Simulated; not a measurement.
## Settings compared: TiI$_{4}$

Input:

```yaml
crystal:
  lattice:
    - [6.629606, 4.050088, 0.0]
    - [6.629606, -4.050088, 0.0]
    - [0.078053, 0.0, -6.879944]
  atoms:
    - { symbol: I, position: [0.25769, 0.99429, 0.6023] }
    - { symbol: I, position: [0.00571, 0.74231, 0.8977] }
    - { symbol: I, position: [0.74231, 0.00571, 0.3977] }
    - { symbol: I, position: [0.99429, 0.25769, 0.1023] }
    - { symbol: I, position: [0.49573, 0.27109, 0.92442] }
    - { symbol: I, position: [0.72891, 0.50427, 0.57558] }
    - { symbol: I, position: [0.50427, 0.72891, 0.07558] }
    - { symbol: I, position: [0.27109, 0.49573, 0.42442] }
    - { symbol: Ti, position: [0.3392, 0.6608, 0.75] }
    - { symbol: Ti, position: [0.6608, 0.3392, 0.25] }
  symmetry: { tolerance: 0.0003 }
kpoints:
  mp_grid: { grid: [3, 3, 3], shift: [0, 0, 0] }
magnetization:
  spin_polarized: false
scf:
  occupations: { method: fermi_dirac, width: 0.0283 }
hamiltonian:
  pseudopotentials: { kind: paw }
  xc: r2scan
basis:
  ecutwfc: 500
output:
  forces: true
  stress: true
  eigenvalues: true
```

The command:

```bash
dft run input.yaml --threads 1 --pin off --max-ram 2560MiB --backend cpu --events-out ev --progress --plain --runs-dir out
```

Origin of the cell: a database entry, scaled a little.

Output of this run (shortened):

```
SCF iter   1: F=—  HF=-65241.546118 eV  Δρ=1.57e-2  dr2=2.17e0  dr2_τ=6.32e-2  defer=12
SCF iter   2: F=—  HF=-65241.802213 eV  Δρ=2.54e-2  dr2=5.08e0  dr2_τ=2.09e-1  defer=84  recentre
SCF iter   3: F=—  HF=-65241.429126 eV  Δρ=3.17e-3  dr2=7.86e-2  dr2_τ=8.77e-4  defer=84
SCF iter   4: F=—  HF=-65241.455231 eV  Δρ=6.03e-3  dr2=3.02e-1  dr2_τ=5.65e-3  defer=74
SCF iter   5: F=—  HF=-65241.427848 eV  Δρ=3.78e-4  dr2=7.92e-4  dr2_τ=2.01e-5  defer=70
SCF iter   6: F=—  HF=-65241.427992 eV  Δρ=2.82e-4  dr2=6.06e-4  dr2_τ=1.03e-5  defer=58
SCF iter   7: F=—  HF=-65241.427942 eV  Δρ=6.34e-5  dr2=2.91e-5  dr2_τ=4.45e-7  defer=58
SCF iter   8: F=—  HF=-65241.427773 eV  Δρ=6.20e-6  dr2=1.95e-7  dr2_τ=7.43e-9  defer=58
SCF iter   9: F=-65241.427773 eV  HF=-65241.427773 eV  Δρ=1.72e-6  dr2=1.52e-8  dr2_τ=5.52e-10
SCF 1 converged in 9 iterations: F = -65241.427773 eV  dr2 = 1.52e-8
SCF converged after 9 iterations
Free energy (F): -65241.427773 eV
Harris-Foulkes:  -65241.427773 eV  (|F-HF|=4.35e-9)
Internal energy: -65241.427773 eV  (E = F + TS)
E sigma→0 (E₀):  -65241.427773 eV
Fermi energy:    6.065554 eV
--- Per-component energies (eV) ---
  E_band       = -3682.240317
  E_kinetic    = 2049.236213
  E_local      = -19023.881305  (includes V_loc(G=0)·N_el)
  E_nonlocal   = -713.868939
  E_hartree    = 9537.748642
  E_xc         = -1151.779278
  E_vxc        = -1380.064803  (∫ρ·V_xc dr)
  E_paw        = -40818.420074  (= ΣΔE_a)
  E_vpaw       = -3772.168057  (= ΣTr[D̂ρ^β])
  E_aug_tail   = -0.000060  (compensation charges beyond the density's cutoff)
  E_vtau       = 83.010026  (kinetic-family band-sum trace: ∫τ·v_τ [+ j·A + Jᵃ·Aᵃ] dr)
  E_ewald      = -15120.540482
  E_core_change = 0.077510  (= ΣΔE_core)
  E_smearing   = -0.000000  (= −TS)
  Σ components = -65241.427773   (vs F -65241.427773, Δ=0.00e0)
--- Forces (eV/Å), atoms counted from 1 ---
  atom   1  I      0.047417    -0.041031     0.034445
  atom   2  I     -0.047417    -0.041031    -0.034445
[… 3 lines left out …]
  atom   6  I     -0.043362     0.013452     0.044234
  atom   7  I     -0.043362    -0.013452     0.044234
  atom   8  I      0.043362    -0.013452    -0.044234
  atom   9  Ti     0.000000     0.121295     0.000000
  atom  10  Ti     0.000000    -0.121295     0.000000
  max |Σ_I F_I| component: 2.08e-17 eV/Å
--- Stress (GPa, compression-positive) ---
        0.967766       0.000000       0.208458
        0.000000       1.111296       0.000000
        0.208456       0.000000       0.886855
  P = ⅓ Tr σ = 0.9886 GPa (9.886 kbar)
```

The same input was run again with these changes:

1. `kpoints.mp_grid.shift` [0, 0, 0] → [0.5, 0.5, 0.5]; `scf.mixing.preconditioner` default → ldos; `scf.mixing.algorithm` default → anderson; `scf.mixing.beta` default → 0.3
2. `kpoints.mp_grid.shift` [0, 0, 0] → [0.5, 0.5, 0.5]
3. `basis.xc_grid` default → 2; `basis.ecutwfc` 500 → "500 eV"; `scf.occupations.width` 0.0283 → default; `scf.occupations.method` fermi_dirac → tetrahedron
4. `scf.mixing.preconditioner` default → kerker_dos; `scf.initial_density.chi_scale` default → 0.1

```
 run        end  SCF iterations  P (GPa)  max force component (eV/Å)  moment (μB)  ΔE(σ→0) (meV/atom)
base  converged               9     0.99                       0.121            –                   0
   1  converged              10     0.97                       0.132            –               -1.04
   2  converged               9     0.97                       0.132            –               -1.04
   3  converged               9     0.99                       0.120            –               -0.01
   4  converged              14     0.99                       0.121            –                0.00
```

Energies are compared only where functional, datasets, charge and starting cell are the same.

Caveats of the base run: no spin-orbit coupling, though heavy elements are present.

Run 3: forces and stress under tetrahedra may miss the slope of the energy.

The base run took 32 s on 1 thread of Intel(R) Xeon(R) 6975P-C (Granite Rapids), with other jobs on the host, peak memory 1.6 GiB, from the program's own first density.
